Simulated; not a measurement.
An input for a plane-wave PAW code:

```yaml
crystal:
  lattice:
    - [4.1807047028, 0.0, 0.0]
    - [-2.0903523514, 3.6205964784, 0.0]
    - [0.0, 0.0, 9.5777930905]
  atoms:
    - { symbol: Hg, position: [0.7198, 0.0, 0.6666666667] }
    - { symbol: Hg, position: [0.0, 0.7198, 0.3333333333] }
    - { symbol: Hg, position: [0.2802, 0.2802, 0.0] }
    - { symbol: S, position: [0.4889, 0.0, 0.1666666667] }
    - { symbol: S, position: [0.0, 0.4889, 0.8333333333] }
    - { symbol: S, position: [0.5111, 0.5111, 0.5] }
basis:
  ecutwfc: 420
  ecutrho_ratio: 4
kpoints:
  mp_grid: { grid: [6, 6, 4] }
hamiltonian:
  xc: pbesol
scf:
  occupations: { method: gaussian, width: 0.05 }
output:
  forces: true
  stress: true
  eigenvalues: true
relax:
  f_tol: 0.01
  max_steps: 60
  cell: { stress_tol: 0.04 }
```

Launched as:
```sh
dft run input.yaml --threads 8 --pin off --max-ram 12288MiB --backend cpu --events-out ev --progress --plain --runs-dir out
```

The chain of runs began from a cell as deposited in COD, expanded in volume.

Q: Before reading the output: what should come out?

A: Final volume 23.26 Å³/atom, energy lowered by 2.8 meV/atom, pressure 0.0 GPa, gap on the mesh 1.23 eV (PBEsol, scalar-relativistic).

What the program printed, in part:

```
Pseudopotentials: kind: paw
Pseudopotential: Hg, paw, valence charge 20, recommended cutoff 420 eV (normal), Hg.paw
Pseudopotential: S, paw, valence charge 6, recommended cutoff 420 eV (normal), S.paw
Crystal: 6 atoms, lattice volume = 144.976 Å³
Basis set: ecut = 420 eV, 2823 PW (Γ), exchange–correlation on 60×60×144 points (8 copies of the dense FFT grid, shifted against one another)
Bands: 47, of which v1, the nominal top of the filled ones, is band 39 counted from 1 (38 counted from 0)
Symmetry: 6 space group operations
Space group: P3221 (ITA 154), of the structure as read, at distance tolerance 5.3e-5 Å
k-points: 24 of 144 (time reversal used)
Initial density: superposition of atomic densities (neutral atoms: chi_scale 0, normalization atom), corrected by the library's trained network
Initial wavefunctions: pseudopotential atomic-orbital guess
Functional: x = pbesol(κ = 0.804, μ = 0.12346), c = pbesol(β = 0.046)
```

```
SCF iter   1: F=—  HF=-43659.775497 eV  |F-HF|=—  |Δ(HF+E_count)|=         —  Δρ=3.75e-3  dr2=3.07e-2  ethr=1.77e-3  ⟨swp⟩=6.8  Hψ=4454  notcnv=0  defer=6
SCF iter   2: F=—  HF=-43659.770118 eV  |F-HF|=—  |Δ(HF+E_count)|=   5.38e-3  Δρ=1.78e-3  dr2=6.79e-3  ethr=3.94e-5  ⟨swp⟩=2.2  Hψ=1724  notcnv=0  defer=18
SCF iter   3: F=—  HF=-43659.768577 eV  |F-HF|=—  |Δ(HF+E_count)|=   1.54e-3  Δρ=3.50e-4  dr2=2.02e-4  ethr=8.71e-6  ⟨swp⟩=2.0  Hψ=1692  notcnv=0  defer=18
SCF iter   4: F=—  HF=-43659.768660 eV  |F-HF|=—  |Δ(HF+E_count)|=   8.28e-5  Δρ=1.09e-4  dr2=2.64e-5  ethr=2.59e-7  ⟨swp⟩=2.0  Hψ=1414  notcnv=0  defer=18
SCF iter   5: F=—  HF=-43659.768689 eV  |F-HF|=—  |Δ(HF+E_count)|=   2.88e-5  Δρ=2.92e-5  dr2=1.39e-6  ethr=3.38e-8  ⟨swp⟩=2.0  Hψ=1699  notcnv=0  defer=18
SCF iter   6: F=—  HF=-43659.768691 eV  |F-HF|=—  |Δ(HF+E_count)|=   1.60e-6  Δρ=1.17e-5  dr2=1.88e-7  ethr=1.78e-9  ⟨swp⟩=2.0  Hψ=1636  notcnv=0  defer=18
SCF iter   7: F=-43659.768691 eV  HF=-43659.768691 eV  |F-HF|=6.37e-9  |Δ(HF+E_count)|=   9.25e-8  Δρ=2.70e-6  dr2=9.74e-9  ethr=1.28e-10  ⟨swp⟩=8.7  Hψ=4569  notcnv=0
SCF 1 converged in 7 iterations: F = -43659.768691 eV  dr2 = 9.74e-9
relax step   1: F+E_penalty+E_count = -43659.76869088 eV  Δ(F+E_penalty+E_count) = +0.000e0 eV  max|allowed force component| = 4.751e-2 eV/Å  Δτ_max = 0.0000 Å  P = -1.185 GPa  Ω = 144.976 Å³  (7 SCF iters, dr2 threshold 1.00e-7 eV, accepted)
SCF iter   1: F=—  HF=-43659.778237 eV  |F-HF|=—  |Δ(HF+E_count)|=         —  Δρ=3.12e-3  dr2=7.47e-3  ethr=8.75e-6  ⟨swp⟩=3.0  Hψ=5670  notcnv=0
...
SCF 2 converged in 5 iterations: F = -43659.776867 eV  dr2 = 4.36e-7
SCF 3 converged in 5 iterations: F = -43659.785236 eV  dr2 = 8.17e-8
SCF 4 converged in 5 iterations: F = -43659.785830 eV  dr2 = 1.23e-8
SCF 5 converged in 6 iterations: F = -43659.785428 eV  dr2 = 3.45e-9
SCF 6 converged in 8 iterations: F = -43659.786262 eV  dr2 = 6.11e-12
SCF 7 converged in 8 iterations: F = -43659.786480 eV  dr2 = 2.95e-12
...
SCF iter   3: F=—  HF=-43659.785598 eV  |F-HF|=—  |Δ(HF+E_count)|=   1.95e-7  Δρ=5.76e-6  dr2=7.22e-9  ethr=3.22e-10  ⟨swp⟩=2.0  Hψ=2038  notcnv=0
SCF iter   4: F=—  HF=-43659.785598 eV  |F-HF|=—  |Δ(HF+E_count)|=   7.04e-9  Δρ=3.31e-7  dr2=7.21e-11  ethr=9.26e-12  ⟨swp⟩=3.0  Hψ=2340  notcnv=0
SCF iter   5: F=-43659.785598 eV  HF=-43659.785598 eV  |F-HF|=7.28e-12  |Δ(HF+E_count)|=  5.82e-11  Δρ=5.82e-8  dr2=3.16e-12  ethr=1.00e-12  ⟨swp⟩=4.4  Hψ=3852  notcnv=0
SCF 8 converged in 5 iterations: F = -43659.785598 eV  dr2 = 3.16e-12
```

```
SCF converged after 5 iterations
Free energy (F): -43659.785598 eV
E sigma→0 (E₀):  -43659.785598 eV
Fermi energy:    9.628148 eV
--- Forces (eV/Å), atoms counted from 1 ---
  atom   1  Hg    -0.00009817     0.00000000     0.00000000
  atom   2  Hg     0.00004909    -0.00008502     0.00000000
  atom   3  Hg     0.00004909     0.00008502     0.00000000
  atom   4  S     -0.00008038     0.00000000     0.00000000
  atom   5  S      0.00004019    -0.00006961     0.00000000
  atom   6  S      0.00004019     0.00006961     0.00000000
--- Stress (GPa, compression-positive) ---
        0.002093       0.000000       0.000000
        0.000000       0.002093       0.000000
        0.000000       0.000000       0.005946
  P = ⅓ Tr σ = 0.0034 GPa (0.034 kbar)
--- Band table (eV; the first three rows and the last of 24) ---
  k-point 0: bands = ["-105.2697", "-105.2697", "-105.2697", "-53.8036", "-53.8036", "-53.8025", "-53.6131", "-53.6128", "-53.6128", "-53.5949", "-53.5949", "-53.5943", "-4.3434", "-3.3667", "-3.3667", "1.7384", "1.7384", "2.1651", "2.2038", "2.2038", "2.5212", "2.6613", "2.7355", "2.7355", "2.9637", "2.9637", "3.0838", "3.0838", "3.1356", "3.1443", "4.8231", "4.8231", "7.1480", "7.5426", "7.5426", "7.5986", "8.6499", "8.9809", "8.9809", "10.2427", "12.1660", "12.1660", "13.8334", "13.8334", "14.5312", "15.4745", "15.4745"]
  k-point 1: bands = ["-105.2697", "-105.2697", "-105.2697", "-53.8039", "-53.8032", "-53.8026", "-53.6131", "-53.6129", "-53.6127", "-53.5950", "-53.5947", "-53.5944", "-4.2718", "-3.7450", "-3.0302", "1.3386", "1.9843", "2.1213", "2.2574", "2.3402", "2.5634", "2.6253", "2.6594", "2.7731", "2.9751", "2.9778", "3.0398", "3.0893", "3.1357", "3.1706", "4.7173", "5.1463", "6.5840", "7.5519", "7.5817", "7.7130", "8.8175", "8.9415", "9.0122", "10.5024", "11.8569", "11.9762", "13.6628", "14.5600", "14.5936", "15.0576", "16.0694"]
  k-point 2: bands = ["-105.2697", "-105.2697", "-105.2697", "-53.8040", "-53.8028", "-53.8028", "-53.6130", "-53.6130", "-53.6127", "-53.5951", "-53.5945", "-53.5945", "-4.0642", "-4.0642", "-2.8876", "1.1554", "2.0516", "2.0516", "2.3237", "2.5273", "2.5273", "2.5427", "2.7180", "2.7180", "2.9896", "3.0189", "3.0286", "3.0286", "3.1701", "3.1701", "4.6988", "5.7726", "5.7726", "7.5642", "7.6678", "7.6678", "8.9256", "8.9814", "8.9814", "11.1638", "11.1638", "11.8272", "13.6627", "14.7628", "14.7628", "15.6928", "15.6928"]
  k-point 23: bands = ["-105.2697", "-105.2697", "-105.2697", "-53.8042", "-53.8031", "-53.8031", "-53.6134", "-53.6134", "-53.6131", "-53.5949", "-53.5948", "-53.5948", "-3.4987", "-3.4987", "-3.0631", "1.3782", "2.2738", "2.2738", "2.4694", "2.5996", "2.5996", "2.6589", "2.7962", "2.7962", "3.0962", "3.1448", "3.1602", "3.1602", "3.2776", "3.2776", "4.7312", "4.9454", "4.9454", "6.3677", "6.3677", "6.9516", "6.9525", "6.9525", "8.4428", "11.6071", "12.3039", "12.3039", "13.8842", "13.8842", "14.0552", "15.3129", "16.0246"]
--- Relaxed structure (7 steps of the walk, 6 accepted, 1 SCFs on fresh bases) ---
  F+E_penalty+E_count = -43659.78559757 eV   max|allowed force component| = 9.817e-5 eV/Å   (the final SCF, on the basis selected at the relaxed cell)
  cell:  # Å, volume = 139.5518 Å³
    - [4.13830, 0.00000, 0.00000]
    - [-2.06915, 3.58387, 0.00000]
    - [0.00000, 0.00000, 9.40937]
  atoms:
    - { symbol: Hg, position: [0.71009, 0.00000, 0.66667] }
    - { symbol: Hg, position: [0.00000, 0.71009, 0.33333] }
    - { symbol: Hg, position: [0.28991, 0.28991, 0.00000] }
    - { symbol: S, position: [0.49982, 0.00000, 0.16667] }
    - { symbol: S, position: [0.00000, 0.49982, 0.83333] }
    - { symbol: S, position: [0.50018, 0.50018, 0.5] }
```

It took roughly 3 core-minutes on a shared host.

Total energies depend on the potentials used, so only differences within one code and one set of settings carry meaning.

Semilocal functionals underestimate band gaps, commonly by a third or more. No spin–orbit coupling, a notable omission for heavy elements.
